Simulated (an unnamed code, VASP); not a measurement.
# Ga36HN36 (start site: H_i (antibonding, by N)) in two plane-wave programs

Aim: how closely do two programs agree when they are given the same cell, functional and k mesh? The cell is taken from a series of runs on this material, whose earlier steps may have relaxed, scaled, displaced or heated it; both programs get it as it stands.

Main program and level: unnamed code; plane waves, with VASP 6.6.1 beside it; r2SCAN.

### 1. The structure

The cell holds 73 atoms: 36 Ga, 36 N and 1 H. Its edges and angles: a = 9.693 Å, b = 9.693 Å, c = 10.523 Å, α = 90.0°, β = 90.0°, γ = 120.0°. It derives from GaN (GaN (P6_3mc)). Nearest the centre at fractional (0.614, 0.562, 0.405): N53 at 0.21 Å, H73 at 0.87 Å, Ga30 at 1.90 Å, Ga18 at 1.91 Å, Ga17 at 2.06 Å, N69 at 2.51 Å, N57 at 2.52 Å, N66 at 2.88 Å.

Structure file:

```cif
data_structure
_symmetry_space_group_name_H-M 'P 1'
_symmetry_Int_Tables_number 1
_cell_length_a 9.6931
_cell_length_b 9.6931
_cell_length_c 10.5232
_cell_angle_alpha 90.000
_cell_angle_beta 90.000
_cell_angle_gamma 120.000
_cell_volume 856.25
loop_
_atom_site_label
_atom_site_type_symbol
_atom_site_fract_x
_atom_site_fract_y
_atom_site_fract_z
_atom_site_occupancy
Ga1 Ga 0.22240 0.10939 0.25345 1
Ga2 Ga 0.11247 0.21881 0.49954 1
Ga3 Ga 0.21812 0.10421 0.75367 1
Ga4 Ga 0.10875 0.21905 0.00138 1
Ga5 Ga 0.22154 0.44223 0.24896 1
Ga6 Ga 0.10924 0.55319 0.49897 1
Ga7 Ga 0.21984 0.43956 0.74861 1
Ga8 Ga 0.10908 0.55231 0.99963 1
Ga9 Ga 0.22114 0.77517 0.25116 1
Ga10 Ga 0.11289 0.88959 0.50087 1
Ga11 Ga 0.22027 0.77368 0.75022 1
Ga12 Ga 0.10902 0.88550 0.00114 1
Ga13 Ga 0.55415 0.10932 0.25327 1
Ga14 Ga 0.45405 0.23837 0.50827 1
Ga15 Ga 0.55308 0.10396 0.75387 1
Ga16 Ga 0.44221 0.21844 0.99740 1
Ga17 Ga 0.55544 0.44390 0.23397 1
Ga18 Ga 0.44137 0.55297 0.50003 1
Ga19 Ga 0.55069 0.43422 0.74643 1
Ga20 Ga 0.44159 0.55357 0.99570 1
Ga21 Ga 0.55212 0.77692 0.25049 1
Ga22 Ga 0.44275 0.88949 0.50110 1
Ga23 Ga 0.55422 0.77392 0.74892 1
Ga24 Ga 0.44252 0.88551 0.00106 1
Ga25 Ga 0.88809 0.10869 0.25187 1
Ga26 Ga 0.77283 0.21852 0.49960 1
Ga27 Ga 0.88753 0.10791 0.74993 1
Ga28 Ga 0.77641 0.21897 0.00146 1
Ga29 Ga 0.88761 0.44210 0.24899 1
Ga30 Ga 0.77379 0.54920 0.50036 1
Ga31 Ga 0.88652 0.43946 0.74875 1
Ga32 Ga 0.77788 0.55365 0.99585 1
Ga33 Ga 0.89203 0.77679 0.25138 1
Ga34 Ga 0.77815 0.88902 0.49985 1
Ga35 Ga 0.88697 0.77399 0.74878 1
Ga36 Ga 0.77603 0.88574 0.00056 1
N37 N 0.21884 0.10629 0.43881 1
N38 N 0.11004 0.21969 0.18923 1
N39 N 0.21775 0.10682 0.94194 1
N40 N 0.10937 0.21742 0.68895 1
N41 N 0.22046 0.44211 0.43747 1
N42 N 0.10998 0.55302 0.18802 1
N43 N 0.21878 0.44048 0.93670 1
N44 N 0.10898 0.55122 0.68770 1
N45 N 0.22059 0.77491 0.43912 1
N46 N 0.11223 0.88736 0.18840 1
N47 N 0.22019 0.77436 0.93882 1
N48 N 0.10880 0.88390 0.68999 1
N49 N 0.55359 0.10560 0.43893 1
N50 N 0.44373 0.22024 0.18721 1
N51 N 0.55524 0.10690 0.94209 1
N52 N 0.43739 0.20762 0.70458 1
N53 N 0.60149 0.53837 0.39997 1
N54 N 0.44024 0.55537 0.18147 1
N55 N 0.55393 0.44204 0.93775 1
N56 N 0.44288 0.55153 0.68852 1
N57 N 0.55265 0.78239 0.44029 1
N58 N 0.44218 0.88732 0.18835 1
N59 N 0.55453 0.77610 0.93736 1
N60 N 0.44199 0.88361 0.69010 1
N61 N 0.88897 0.11119 0.43948 1
N62 N 0.77681 0.21947 0.18931 1
N63 N 0.88706 0.10794 0.93900 1
N64 N 0.77506 0.21729 0.68904 1
N65 N 0.88736 0.44152 0.43737 1
N66 N 0.78213 0.55550 0.18173 1
N67 N 0.88748 0.44037 0.93687 1
N68 N 0.77562 0.55169 0.68911 1
N69 N 0.89580 0.78102 0.44117 1
N70 N 0.77663 0.88601 0.18933 1
N71 N 0.88773 0.77603 0.93734 1
N72 N 0.77646 0.88587 0.68855 1
H73 H 0.65714 0.65145 0.36304 1
```

### 2. The unnamed code: single point, r2SCAN

The unnamed code runs on its PAW soft_1 files.

A single point takes one fixed geometry, so differences don't come from the geometry; what else differs is listed under the comparison.

input.yaml reads:

```yaml
crystal:
  checkpoint: "../qm1.relax.run"
  host: checkpoint
basis:
  ecutwfc: 500
  xc_grid: 2
hamiltonian:
  xc: r2scan
  pseudopotentials: { kind: paw, paw: { folder: soft_1 } }
kpoints:
  mp_grid: { grid: [2, 2, 2], shift: [0.5, 0.5, 0.5] }
scf:
  occupations: { method: fermi_dirac, width: 0.01 }
  max_iter: 60
output:
  forces: true
  eigenvalues: true
  charged_corrections: { defect_position: [0.614274, 0.561881, 0.405413] }
checkpoint:
  read: "../qm1.relax.run"
  write: "../qm1.point_neutral.run"
  compress: false
  write_wavefunctions: false
  write_every: 100000
magnetization:
  spin_polarized: true
  initial_magnetization: 1
  spin_locking: { lock_magnetization: hard }
```

Launch:

```bash
> dft run input.yaml --threads 8 --pin off --max-ram 15073MiB --backend cpu --events-out ev --progress --plain --runs-dir out
```

Numbers of over 12 decimals in the logs are rounded to 6 here.

The log of the run:

```text
Warning: This run holds its total moment fixed (magnetization.spin_locking.lock_magnetization: hard) and mixes its density by anderson or broyden (scf.mixing.algorithm, typed or taken by auto). Slabs with a fixed moment have converged under broyden above another state at the same moment, at the default mixing steps and at smaller ones, and under scf.lower_state_search: standard, light or off a state that such a mixer [...]
checkpoint.read: neither the saved density nor the saved orbitals are used: the state is of another total charge, and does not settle where this run's electrons and spins go. The run starts from its atoms. Which states do: the manual's quickstart, A charge series.
crystal.checkpoint: the structure is that of <dir>, a `relax` run, at its step 14: its result, under r2scan at a charge of -1 e; 73 atoms read, 0 with a starting moment; this deck's charge is 0 e; no density is read with it (checkpoint.read); crystal.structure_sha256 for this input is
Engine: dft, aarch64-unknown-linux-gnu
Pseudopotentials: kind: paw
Pseudopotential: Ga, paw, valence charge 13, recommended cutoff 500 eV (meta_gga), soft_1/Ga.paw
Pseudopotential: N, paw, valence charge 5, recommended cutoff 500 eV (meta_gga), soft_1/N.paw
Pseudopotential: H, paw, valence charge 1, recommended cutoff 500 eV (meta_gga), soft_1/H.paw
Functional definition: r2SCAN
  parameter k0 = 0.174
  parameter k1 = 0.065
  parameter a1 = 4.9479
  exchange = r2scan_x(k0 = k0, k1 = k1, a1 = a1)
  correlation = r2scan_c
Crystal: 73 atoms, lattice volume = 856.248 Å³
Basis set: ecut = 500 eV, 21801 PW (Γ), exchange–correlation on 144×144×160 points (8 copies of the dense FFT grid, shifted against one another)
Bands: 398, of which v1, the nominal top of the filled ones, is band 325 counted from 1 (324 counted from 0)
Symmetry: 1 space group operations
Space group: P1 (ITA 1), of the structure as read, at distance tolerance 9.5e-5 Å
Magnetic group: BNS 1.1 (UNI 1), of the structure as read, at distance tolerance 9.5e-5 Å
k-points: 4 of 8 (time reversal used)
Non-local potential: Ga, projectors of the file, l = 0: 2, l = 1: 2, l = 2: 3, l = 3: 1
Non-local potential: N, projectors of the file, l = 0: 2, l = 1: 2, l = 2: 1
Non-local potential: H, projectors of the file, l = 0: 2, l = 1: 1
PAW form: soft (Blöchl's): semilocal exchange-correlation on the pseudo side does not see the compensation charge
PAW frozen core: Ga, regenerated for the run's functional (the file was generated under x = pbe(κ = 0.804, μ = 0.219515), c = pbe(β = 0.066725))
PAW frozen core: N, regenerated for the run's functional (the file was generated under x = pbe(κ = 0.804, μ = 0.219515), c = pbe(β = 0.066725))
PAW one-centre angular grid: Ga, 590 points (default); XC on 160 Gauss nodes
PAW one-centre angular grid: N, 302 points (default); XC on 160 Gauss nodes
PAW one-centre angular grid: H, 302 points (default); XC on 160 Gauss nodes
Initial density: superposition of atomic densities (chi_scale 0.1, normalization cell, long waves kept (reshape's long-wave potential 0.11 eV rms))
Starting moments: Σ|m| = 1 μB on 73 of 73 sites
Initial wavefunctions: pseudopotential atomic-orbital guess
Functional: x = r2scan, c = r2scan; τ floored in thin density (d = 2e-4 eV/Å³)
SCF iter   1: F=—  HF=-150377.319870 eV  |F-HF|=—  |Δ(HF+E_count)|=         —  Δρ=5.66e-2 (↑5.49e-2 ↓5.66e-2)  dr2=8.42e1  dr2_τ=2.34e0  dr2_m=1.03e-1  M=1.000 μB ∫|m|=1.076 μB  β_m=1.20  ethr=3.10e-3  ⟨swp⟩=5.4  Hψ=9995  notcnv=0  defer=57
preconditioner: auto → Resta (q_TF=auto, 2.605 Å⁻¹)  ε∞=4.4  [insulator: Δε(μ)=1.303 eV  Ē_g=17.610 eV  σ=0.010 eV  W_gap=1.00  n_scr=242 (ndim 8)  ℏωp=32.3 eV  f_vac=0.000  D(μ)=0.00/eV (n_scr^D=0)  ε∞_Penn≈4.4]
spin=Collinear: Resta preconditioning applied to the charge; magnetization (m = ρ↑ − ρ↓) channel mixes plain (no charge-response kernel on spin).
SCF iter   2: F=—  HF=-150363.863490 eV  |F-HF|=—  |Δ(HF+E_count)|=    1.35e1  Δρ=3.59e-2 (↑3.59e-2 ↓3.54e-2)  dr2=3.00e1  dr2_τ=1.26e-1  dr2_m=2.34e-3  M=1.000 μB ∫|m|=1.226 μB  β_m=1.20  ethr=3.10e-3  ⟨swp⟩=2.0  Hψ=5432  notcnv=0  defer=552  κ⁻¹=1.0e0(r=1)
SCF iter   3: F=—  HF=-150361.612982 eV  |F-HF|=—  |Δ(HF+E_count)|=    2.25e0  Δρ=1.69e-2 (↑1.64e-2 ↓1.69e-2)  dr2=5.12e0  dr2_τ=3.05e-2  dr2_m=2.82e-3  M=1.000 μB ∫|m|=1.243 μB  β_m=1.20  ethr=3.10e-3  ⟨swp⟩=2.8  Hψ=4926  notcnv=0  defer=547  κ⁻¹=7.7e-2(r=2)
[...]
k-point 2 ↑: bands = [... 321 lower, 8.3981, 8.6501, 8.7071, 9.7655, 11.9231, 12.7864, 13.0732, 13.3730, ... 69 higher]
  k-point 3 ↓: bands = [... 321 lower, 8.4150, 8.6551, 8.7293, 10.8926, 12.0123, 12.9670, 13.2207, 13.4868, ... 69 higher]
```

The job ended after 4.8 min (8 threads of Arm Neoverse V1, shared host; peak memory 10 GiB).

The column dr2 measures how far the density is from self-consistency, as an energy; F and HF (Harris–Foulkes) agree once it is small.

### 3. VASP: single point, r2SCAN

The same cell, functional, mesh and smearing now go to VASP, with its own data sets.

Lines of VASP's logs that name or quote its potential files are left out.

INCAR reads:

```
SYSTEM = Ga36HN36
PREC = Accurate
ENCUT = 580
EDIFF = 1E-06
NELM = 200
ISMEAR = -1
SIGMA = 0.01
LREAL = Auto
ALGO = Normal
METAGGA = R2SCAN
LASPH = .TRUE.
NBANDS = 376
ISPIN = 2
MAGMOM = -0 -0 0 0 0 0 0 0 0 0 -0 0 -0 0.12 0 0 -0 0 -0 -0 0 0 0 0 0 -0 0 0 0 0 0 -0 0 -0 0 0 0.06 0 0.01 -0 0.01 0 0 0 0 0 0 0 0.07 0 0.01 0.1 0.03 0 -0 0.01 0.01 0 0 0 0 0 0 -0 0.01 0 0 0.01 0.01 0 0 0 0.02
LORBIT = 11
LWAVE = .FALSE.
LCHARG = .FALSE.
ISIF = 2
ISYM = 0
NUPDOWN = 1
GGA_COMPAT = .FALSE.
LMIXTAU = .TRUE.
```

POSCAR reads:

```
Ga36HN36
1.0
    9.6930648988      0.0000000000      0.0000000000
   -4.8465324494      8.3944404429      0.0000000000
    0.0000000000      0.0000000000     10.5231781777
Ga N H
36 36 1
Direct
    0.2224018288      0.1093921307      0.2534546368
    0.1124699965      0.2188070216      0.4995410647
    0.2181194306      0.1042059567      0.7536724414
    0.1087541629      0.2190487427      0.0013816541
    0.2215434327      0.4422311940      0.2489597267
    0.1092393612      0.5531877899      0.4989735253
    0.2198413973      0.4395637245      0.7486090751
    0.1090830696      0.5523127797      0.9996254073
    0.2211406931      0.7751733566      0.2511583905
    0.1128888251      0.8895861497      0.5008731454
    0.2202653713      0.7736787987      0.7502226478
    0.1090224044      0.8855020148      0.0011357034
    0.5541451041      0.1093175068      0.2532685578
    0.4540537950      0.2383703228      0.5082687563
    0.5530805502      0.1039573321      0.7538711830
    0.4422124562      0.2184359804      0.9974019218
    0.5554444714      0.4438958273      0.2339733929
    0.4413724511      0.5529724348      0.5000297666
    0.5506938708      0.4342190262      0.7464298401
    0.4415932039      0.5535745560      0.9956994591
    0.5521211504      0.7769155218      0.2504921666
    0.4427504342      0.8894871815      0.5010967853
    0.5542203747      0.7739155362      0.7489216711
    0.4425227241      0.8855096384      0.0010596960
    0.8880895389      0.1086873704      0.2518656877
    0.7728339102      0.2185234602      0.4996011089
    0.8875311570      0.1079075393      0.7499292128
    0.7764061118      0.2189741084      0.0014632717
    0.8876138006      0.4420997531      0.2489893731
    0.7737944652      0.5491973664      0.5003576395
    0.8865166520      0.4394602091      0.7487534169
    0.7778815964      0.5536475491      0.9958453883
    0.8920255038      0.7767916944      0.2513760315
    0.7781542546      0.8890213265      0.4998541543
    0.8869682920      0.7739881672      0.7487798873
    0.7760276082      0.8857402942      0.0005593490
    0.2188362930      0.1062872533      0.4388062622
    0.1100353890      0.2196941647      0.1892284770
    0.2177481358      0.1068235855      0.9419416390
    0.1093675162      0.2174236198      0.6889495148
    0.2204587779      0.4421113703      0.4374666100
    0.1099795788      0.5530165075      0.1880220372
    0.2187807441      0.4404804047      0.9367036075
    0.1089757339      0.5512196781      0.6877004585
    0.2205876413      0.7749109521      0.4391230961
    0.1122282948      0.8873622674      0.1884042355
    0.2201851315      0.7743559698      0.9388187795
    0.1088000822      0.8839025061      0.6899923423
    0.5535861639      0.1056049932      0.4389305858
    0.4437340556      0.2202377127      0.1872118753
    0.5552438557      0.1068956377      0.9420944124
    0.4373902672      0.2076178541      0.7045795958
    0.6014891962      0.5383685852      0.3999683869
    0.4402371735      0.5553737413      0.1814671607
    0.5539295468      0.4420422710      0.9377531900
    0.4428761270      0.5515283957      0.6885153615
    0.5526474767      0.7823949650      0.4402917611
    0.4421755521      0.8873203834      0.1883534517
    0.5545289655      0.7760969609      0.9373558572
    0.4419930567      0.8836080476      0.6901000046
    0.8889748374      0.1111894700      0.4394845382
    0.7768141578      0.2194675273      0.1893103258
    0.8870553723      0.1079409122      0.9389993737
    0.7750576658      0.2172902101      0.6890391551
    0.8873649230      0.4415184624      0.4373688753
    0.7821282900      0.5554985748      0.1817282241
    0.8874837949      0.4403749853      0.9368734716
    0.7756226406      0.5516918167      0.6891066260
    0.8957970224      0.7810167372      0.4411729793
    0.7766323780      0.8860136215      0.1893253040
    0.8877258704      0.7760280569      0.9373356176
    0.7764630491      0.8858737299      0.6885477651
    0.6571352445      0.6514522236      0.3630449658
```

KPOINTS reads:

```
Points of the shifted mesh
8
Reciprocal
 0.2500000000  0.2500000000  0.2500000000 1
 0.2500000000  0.2500000000  0.7500000000 1
 0.2500000000  0.7500000000  0.2500000000 1
 0.2500000000  0.7500000000  0.7500000000 1
 0.7500000000  0.2500000000  0.2500000000 1
 0.7500000000  0.2500000000  0.7500000000 1
 0.7500000000  0.7500000000  0.2500000000 1
 0.7500000000  0.7500000000  0.7500000000 1
```

The projector-augmented-wave data sets are Ga_d, N and H (PBE family, release 64).

Launch:

```bash
> export OMP_NUM_THREADS=3
> mpirun -np 1 vasp_std
```

The log of the run:

```text
[banner, memory and clock lines left out]
running    1 mpi-ranks, on    1 nodes
[...]
Offloading initialized ...    1 GPUs detected
[...]
|                                                                             |
|               ----> ADVICE to this user running VASP <----                  |
|                                                                             |
|     You enforced a specific xc type in the INCAR file but a different       |
|     [... a line on the potential file left out ...]
|     I HOPE YOU KNOW WHAT YOU ARE DOING!                                     |
|                                                                             |

 LDA part: xc-table for (None), standard interpolation
 POSCAR, INCAR and KPOINTS ok, starting setup
[...]
entering main loop
       N       E                     dE             d eps       ncg     rms          rms(c)
DAV:   1     0.131984888143E+05    0.13198E+05   -0.24756E+05 12040   0.349E+03
DAV:   2     0.268092541916E+04   -0.10518E+05   -0.10068E+05 12032   0.102E+03
DAV:   3    -0.411321646906E+03   -0.30922E+04   -0.29142E+04 14128   0.355E+02
DAV:   4    -0.894722422256E+03   -0.48340E+03   -0.46951E+03 12784   0.136E+02
[...]
DAV:  21    -0.788016263288E+03   -0.14113E-05   -0.19098E-06  7624   0.755E-03    0.118E-03
DAV:  22    -0.788016264730E+03   -0.14422E-05   -0.37093E-07  7168   0.489E-03    0.571E-04
DAV:  23    -0.788016265496E+03   -0.76563E-06   -0.22358E-07  7168   0.227E-03
   1 F= -.78801627E+03 E0= -.78801627E+03  d E =-.138449E-12  mag=     1.0000
```

OUTCAR, selected parts (step 3):

```text
  FREE ENERGIE OF THE ION-ELECTRON SYSTEM (eV)
  ---------------------------------------------------
  free  energy   TOTEN  =      -788.0162654958 eV

  energy  without entropy=     -788.0162654958  energy(sigma->0) =     -788.01626550

 magnetization (x)
# of ion       s       p       d       tot
------------------------------------------
    1       -0.001  -0.001   0.000  -0.001
    2       -0.001  -0.001  -0.000  -0.002
    3       -0.000   0.002   0.002   0.004
    4        0.000   0.000   0.000   0.000
    5       -0.000  -0.000   0.000   0.000
    6        0.000   0.001   0.000   0.001
    7       -0.000  -0.000   0.000   0.000
    8        0.000   0.000   0.000   0.000
    9       -0.000  -0.000   0.000   0.000
   10        0.001   0.003   0.003   0.007
   11       -0.000  -0.000   0.000  -0.000
   12       -0.000   0.000   0.000   0.000
   13       -0.001  -0.001   0.000  -0.001
[...]
--------------------------------------------------
tot          0.215   0.448   0.027   0.690

[... 1 further part left out ...]
```

The run ends at a pressure of -5.51 GPa, with forces up to 2.4 eV/Å.

### 4. Comparison

Known differences besides the potentials themselves: VASP starts from the moments at which the unnamed code ended; VASP keeps PBE cores, the unnamed code makes them for the functional; the cutoff is 500 eV in the unnamed code and 580 eV in VASP (PREC = Accurate, projectors in real space); site moments are counted in spheres of each program's own size. Total energies have different zeros and are not compared.

Compared:

| quantity | unnamed code | VASP | difference |
| --- | --- | --- | --- |
| total moment, fixed by the input (μB) | 1.00 | 1.00 | 0.00 |
| moment on Ga14 (μB) | 0.12 | 0.27 | -0.16 |
| moment on N52 (μB) | 0.10 | 0.10 | 0.00 |
| moment on N49 (μB) | 0.07 | 0.07 | 0.00 |
| moment on N37 (μB) | 0.07 | 0.06 | 0.00 |
| moment on N53 (μB) | 0.03 | 0.06 | -0.03 |

Forces on 8 of the 73 atoms, those with the largest forces and the largest differences (eV/Å; atoms numbered as in POSCAR):

| atom | unnamed code x, y, z | VASP x, y, z |
| --- | --- | --- |
| Ga14 | -0.087, -2.391, 0.199 | -0.085, -2.362, 0.178 |
| Ga18 | -0.783, 0.902, 0.057 | -0.797, 0.893, 0.056 |
| Ga30 | 0.903, 1.105, 0.044 | 0.912, 1.097, 0.044 |
| N37 | 0.660, 0.983, 0.229 | 0.685, 0.998, 0.243 |
| N49 | -0.568, 1.007, 0.184 | -0.589, 1.020, 0.195 |
| N52 | 0.015, 0.850, -1.277 | 0.015, 0.853, -1.291 |
| N53 | -0.033, -1.253, 0.736 | -0.033, -1.300, 0.762 |
| H73 | 0.060, -0.319, 0.441 | 0.060, -0.249, 0.419 |

The forces differ by 9.8 meV/Å r.m.s., which is 3.0 % of the r.m.s. force of 0.327 eV/Å (both taken over all components). The two runs ended with unlike total or site moments, perhaps in different magnetic states; the other differences may follow from that, so they don't measure the programs' precision.

### 5. What came out

| Item | Value |
| --- | --- |
| difference in moment on Ga14 (single point, r2SCAN) | -0.16 μB |

What this shows: The difference in moment on Ga14 is -0.16 μB (single point, r2SCAN). The runs of the single point, r2SCAN pair ended with unlike moments, so it says little about numerical agreement. What causes the difference of the single point, r2SCAN pair stays open here. How closely two codes agree says nothing of how well the functional describes the real material.

[Lines on the potential files, build, host, timing and source positions are cut from VASP's logs without a mark.]

[Logs are printed without paths, hosts, clocks, repeated set-up lines and the standing remarks that a program may print on its own settings, such as how far it seeks lower states.]

[Hosts, paths, dates, database ids (printed as entryN), source tags and the programs' standing remarks are cut or masked in the printed files.]

[VASP runs that did not converge can be left out without a line of their own.]
